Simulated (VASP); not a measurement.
# PdS (P4_2/m) in VASP: further runs, part 2 of 2

VASP 6.6.1. The steps go on from the part before.

**3. Relaxation of cell and atoms, LDA**

This run uses another cell than the first one, of 16.47 Å³/atom, 0.965 times its volume.

Contents of INCAR:

```
SYSTEM = PdS
PREC     = Accurate       ! precision mode
ENCUT    = 600            ! plane-wave cutoff, eV
EDIFF    = 1E-7           ! SCF threshold, eV
ISMEAR   = 1              ! smearing method
SIGMA    = 0.1            ! smearing width, eV
LREAL    = .FALSE.        ! projectors in reciprocal space
LASPH    = .TRUE.         ! aspherical terms in the spheres
NELM     = 80             ! most SCF steps
ALGO     = Normal         ! electronic algorithm
ISIF     = 3              ! what is computed and relaxed
LWAVE    = .FALSE.        ! write WAVECAR
LCHARG   = .FALSE.        ! write CHGCAR
IBRION   = 2              ! ionic algorithm
NSW      = 90             ! ionic steps
EDIFFG   = -0.005         ! ionic threshold
KPAR     = 8
```

Contents of KPOINTS:

```
regular mesh
0
G
  6 6 6
  0 0 0
```

Contents of POSCAR:

```
PdS                                     
1.0
    6.3510052391      0.0000000018      0.0000000000
   -0.0000000018      6.3510052391      0.0000000000
    0.0000000000      0.0000000000      6.5327871397
  Pd              S             
     8     8
Direct
     0.4720020148186914    0.2585645719007822    0.0000000000000000
     0.7414354280992177    0.4720020148186914    0.5000000000000000
     0.5279979851813086    0.7414354280992177    0.0000000000000000
     0.2585645719007822    0.5279979851813086    0.5000000000000000
     0.0000000000000000    0.0000000000000000    0.2500000000000000
     0.0000000000000000    1.0000000000000000    0.7500000000000000
     0.0000000000000000    0.5000000000000000    0.0000000000000000
     0.5000000000000000    1.0000000000000000    0.5000000000000000
     0.1950949900992093    0.3064131765055240    0.2278018910133664
     0.6935868234944762    0.1950949900992093    0.7278018910133665
     0.8049050099007908    0.6935868234944762    0.2278018910133664
     0.3064131765055240    0.8049050099007908    0.7278018910133665
     0.8049050099007908    0.6935868234944762    0.7721981089866335
     0.3064131765055240    0.8049050099007908    0.2721981089866337
     0.1950949900992093    0.3064131765055240    0.7721981089866335
     0.6935868234944762    0.1950949900992093    0.2721981089866337
```

Potentials or basis: VASP PAW LDA potentials, release 64 (Pd, S).

The run is started by

```
> cat potpaw_LDA.64/Pd/POTCAR potpaw_LDA.64/S/POTCAR > POTCAR
> mpirun -np 8 vasp_std > vasp.out
```

OUTCAR:

```text
SYSTEM = PdS
   PREC = Accurate
   ENCUT = 600
   EDIFF = 1E-7
   ISMEAR = 1
   LREAL = .FALSE.
   LASPH = .TRUE.
   NELM = 80
   ISIF = 3
   IBRION = 2
   NSW = 90
   EDIFFG = -0.005

 ion  position               nearest neighbor table
   1  0.472  0.259  0.000-  10 2.30  16 2.30  15 2.32   9 2.32   3 3.09   3 3.30   7 3.37
   2  0.741  0.472  0.500-  11 2.30  13 2.30  10 2.32  16 2.32   4 3.09   4 3.30   8 3.37
   3  0.528  0.741  0.000-  12 2.30  14 2.30  13 2.32  11 2.32   1 3.09   1 3.30   7 3.37
   4  0.259  0.528  0.500-   9 2.30  15 2.30  14 2.32  12 2.32   2 3.09   2 3.30   8 3.37
   5  0.000  0.000  0.250-   9 2.31  11 2.31  14 2.31  16 2.31   6 3.27   6 3.27
   6  0.000  0.000  0.750-  10 2.31  12 2.31  13 2.31  15 2.31   5 3.27   5 3.27
   7  0.000  0.500  0.000-   9 2.29  11 2.29  13 2.29  15 2.29   1 3.37   3 3.37
   8  0.500  0.000  0.500-  10 2.29  12 2.29  14 2.29  16 2.29   2 3.37   4 3.37
   9  0.195  0.306  0.228-   7 2.29   4 2.30   5 2.31   1 2.32
  10  0.694  0.195  0.728-   8 2.29   1 2.30   6 2.31   2 2.32
  11  0.805  0.694  0.228-   7 2.29   2 2.30   5 2.31   3 2.32
  12  0.306  0.805  0.728-   8 2.29   3 2.30   6 2.31   4 2.32
  13  0.805  0.694  0.772-   7 2.29   2 2.30   6 2.31   3 2.32
  14  0.306  0.805  0.272-   8 2.29   3 2.30   5 2.31   4 2.32
  15  0.195  0.306  0.772-   7 2.29   4 2.30   6 2.31   1 2.32
  16  0.694  0.195  0.272-   8 2.29   1 2.30   5 2.31   2 2.32

  LATTYP: Found a simple tetragonal cell.
 ALAT       =     6.3510052391
 C/A-ratio  =     1.0286225399

  Lattice vectors:

 A1 = (   6.3510052391,   0.0000000018,   0.0000000000)
 A2 = (  -0.0000000018,   6.3510052391,   0.0000000000)
 A3 = (   0.0000000000,   0.0000000000,   6.5327871397)

Analysis of symmetry for initial positions (statically):
=====================================================================
 Subroutine PRICEL returns:
 Original cell was already a primitive cell.

 Routine SETGRP: Setting up the symmetry group for a
 simple tetragonal supercell.

 Subroutine GETGRP returns: Found  8 space group operations
 (whereof  4 operations were pure point group operations)
 out of a pool of 16 trial point group operations.
[... 176 lines left out ...]
 conjugate gradient relaxation of ions
 non-spin polarized calculation
 Methfessel and Paxton  Order N= 1 SIGMA  =   0.10
  energy-cutoff  :      600.00
  volume of cell :      263.50
 maximum number of plane-waves:      8830
 NGX is ok and might be reduce to    54
   NGX = 25   NGY = 25   NGZ = 27

--------------------------------------- Ionic step        1  -------------------------------------------

 number of electron     128.0000001 magnetization

 Free energy of the ion-electron system (eV)
  ---------------------------------------------------
  ext. energy  EPLUGINS =         0.00000000
  ---------------------------------------------------
  free energy    TOTEN  =       -96.62359327 eV

  energy without entropy =      -96.62874650  energy(sigma->0) =      -96.62531101

------------------------ aborting loop because EDIFF is reached ----------------------------------------

  FORCE on cell =-STRESS in cart. coord.  units (eV):
  Direction    XX          YY          ZZ          XY          YZ          ZX
  --------------------------------------------------------------------------------------
  -------------------------------------------------------------------------------------
  Total        0.0023396      0.0023396     -0.0442764     -0.0000000      0.0000000      0.0000000
  in kB        0.0142257      0.0142257     -0.2692152     -0.0000000      0.0000000      0.0000000
  external PRESSURE =      -0.0802546 kB  Pullay stress =       0.0000000 kB
[... 237 lines left out ...]
--------------------------------------- Ionic step        6  -------------------------------------------

 number of electron     128.0000000 magnetization

 Free energy of the ion-electron system (eV)
  ---------------------------------------------------
  ext. energy  EPLUGINS =         0.00000000
  ---------------------------------------------------
  free energy    TOTEN  =       -96.62369268 eV

  energy without entropy =      -96.62887011  energy(sigma->0) =      -96.62541849

 E-fermi :   7.2564     XC(G=0): -11.7407

 val. band max:        7.2179501484   @ k =   0.5000  -0.0000   0.0000
 cond. band min:       7.2872966976   @ k =   0.0000   0.0000   0.5000
 fundamental gap:      0.0693465492
 Fermi energy:         7.2563800907

 k-point     1 :       0.0000    0.0000    0.0000
  band No.  band energies     occupation
      1      -7.3621      2.00000
      2      -5.9923      2.00000
      3      -5.9686      2.00000
      4      -5.9686      2.00000
      5      -5.8301      2.00000
      6      -5.4400      2.00000
[... 1885 lines left out ...]
     75      12.1300      0.00000
     76      12.2465      0.00000

 [... further k-points ...]

------------------------ aborting loop because EDIFF is reached ----------------------------------------

  FORCE on cell =-STRESS in cart. coord.  units (eV):
  Direction    XX          YY          ZZ          XY          YZ          ZX
  --------------------------------------------------------------------------------------
  -------------------------------------------------------------------------------------
  Total       -0.0175267     -0.0175267      0.0126240     -0.0000000      0.0000000      0.0000000
  in kB       -0.1065626     -0.1065626      0.0767543     -0.0000002      0.0000000      0.0000000
  external PRESSURE =      -0.0454570 kB  Pullay stress =       0.0000000 kB
[... 31 lines left out ...]
  FREE ENERGIE OF THE ION-ELECTRON SYSTEM (eV)
  ---------------------------------------------------
  free  energy   TOTEN  =       -96.6236926759 eV

  energy  without entropy=      -96.6288701063  energy(sigma->0) =      -96.62541849

 reached required accuracy - stopping structural energy minimisation
```

Run time: 17 min. Hardware: 8 MPI ranks of Intel Xeon Platinum 8259CL at 2.50GHz (Skylake/Cascade Lake), shared host; peak memory 0.87 GiB.

Results:

```
Free energy                  : -96.6237 eV
Energy gained by relaxing    : 0.0 meV/atom
Ionic steps                  : 6
Pressure after relaxing      : 0.0 GPa
Largest force after relaxing : 0.004 eV/Å
Band gap on the k mesh       : none (metal or under the smearing width)
```

Forces in eV/Å, atoms in the order of the input:
```
Pd  -0.004  0.000  0.000
Pd   0.000 -0.004  0.000
Pd   0.004  0.000  0.000
Pd   0.000  0.004  0.000
Pd   0.000  0.000  0.000
Pd   0.000  0.000  0.000
Pd   0.000  0.000  0.000
Pd   0.000  0.000  0.000
S    0.001 -0.001  0.000
S    0.001  0.001  0.000
S   -0.001  0.001  0.000
S   -0.001 -0.001  0.000
S   -0.001  0.001  0.000
S   -0.001 -0.001  0.000
S    0.001 -0.001  0.000
S    0.001  0.001  0.000
```

Final structure:
```xyz
16
Lattice="6.3519 0.0000 0.0000 0.0000 6.3519 0.0000 0.0000 0.0000 6.5313" Properties=species:S:1:pos:R:3 pbc="T T T"
Pd    2.9967    1.6435    0.0000
Pd    4.7085    2.9967    3.2656
Pd    3.3552    4.7085    6.5313
Pd    1.6435    3.3552    3.2656
Pd    0.0000    0.0000    1.6328
Pd    0.0000    0.0000    4.8985
Pd    0.0000    3.1760    0.0000
Pd    3.1760    0.0000    3.2656
S     1.2381    1.9473    1.4887
S     4.4046    1.2381    4.7543
S     5.1138    4.4046    1.4887
S     1.9473    5.1138    4.7543
S     5.1138    4.4046    5.0426
S     1.9473    5.1138    1.7770
S     1.2381    1.9473    5.0426
S     4.4046    1.2381    1.7770
```

Levels at points of the mesh, in eV from the Fermi level:
| k point | band 61 | band 62 | band 63 | band 64 | band 65 | band 66 | band 67 | band 68 |
| --- | --- | --- | --- | --- | --- | --- | --- | --- |
| (0.00, 0.00, 0.00) | -0.27 | -0.15 | -0.13 | -0.13 | 0.06 | 2.29 | 2.49 | 2.51 |
| (0.50, 0.00, 0.00) | -0.41 | -0.25 | -0.07 | -0.04 | 1.35 | 1.55 | 1.92 | 1.99 |
| (0.50, 0.50, 0.00) | -0.75 | -0.50 | -0.37 | -0.37 | 1.23 | 1.28 | 1.58 | 2.24 |
| (0.00, 0.00, 0.50) | -0.33 | -0.33 | 0.03 | 0.03 | 1.11 | 1.11 | 2.00 | 2.00 |
| (0.50, 0.00, 0.50) | -0.60 | -0.53 | -0.41 | -0.21 | 0.74 | 1.29 | 1.84 | 1.87 |
| (0.50, 0.50, 0.50) | -0.50 | -0.50 | -0.23 | -0.23 | 0.64 | 0.64 | 0.99 | 0.99 |
